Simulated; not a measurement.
This input for La2Sb was spoiled on purpose:

```yaml
crystal:
  lattice:
    - [-2.3303148828, 2.3303148828, 9.1103160986]
    - [2.3303148828, -2.3303148828, 9.1103160986]
    - [2.3303148828, 2.3303148828, -9.1103160986]
  atoms:
    - { symbol: La, position: [0.5, 0.0, 0.5] }
    - { symbol: La, position: [0.0, 0.5, 0.5] }
    - { symbol: La, position: [0.3211984061, 0.3211984061, 0.0] }
    - { symbol: La, position: [0.6788015939, 0.6788015939, 0.0] }
    - { symbol: Sb, position: [0.1379290853, 0.1379290853, 0.0] }
    - { symbol: Sb, position: [0.8620709147, 0.8620709147, 0.0] }
basis:
  ecutwfc: 420
  ecutrho_ratio: 4
kpoints:
  mp_grid: { grid: [8, 8, 8], kspacing: 0.3 }
hamiltonian:
  xc: pbe
scf:
  occupations: { method: gaussian, width: 0.05 }
  max_iter: 75
output:
  forces: true
  stress: true
```

Launched as:
```sh
dft run input.yaml --threads 4 --pin off --max-ram 8192MiB --backend cpu --events-out ev --progress --plain --runs-dir out
```

Task: What is wrong with it?

Result: Both a mesh and a spacing. Against the sound input: kpoints.mp_grid.kspacing: 0.3 (the cap on iterations is only a precaution).

What the program printed:

```
Error: invalid value for `kpoints.mp_grid.kspacing`: mutually exclusive with `grid` — set one or the other
```

The input was refused before any iteration. It ran for 0.06 s on 4 threads of Arm Neoverse V2, on a shared host, peak memory 0.077 GiB. The run before the change (PBE, 420 eV, 8×8×8 mesh) gave:

| run | P (GPa) | gap on the mesh (eV) | cell moment (μB) | largest force component (eV/Å) |
| --- | --- | --- | --- | --- |
| sound | 0.0 | metal | – | 0.002 |

The chain of runs began from a cell as deposited in COD, expanded in volume.
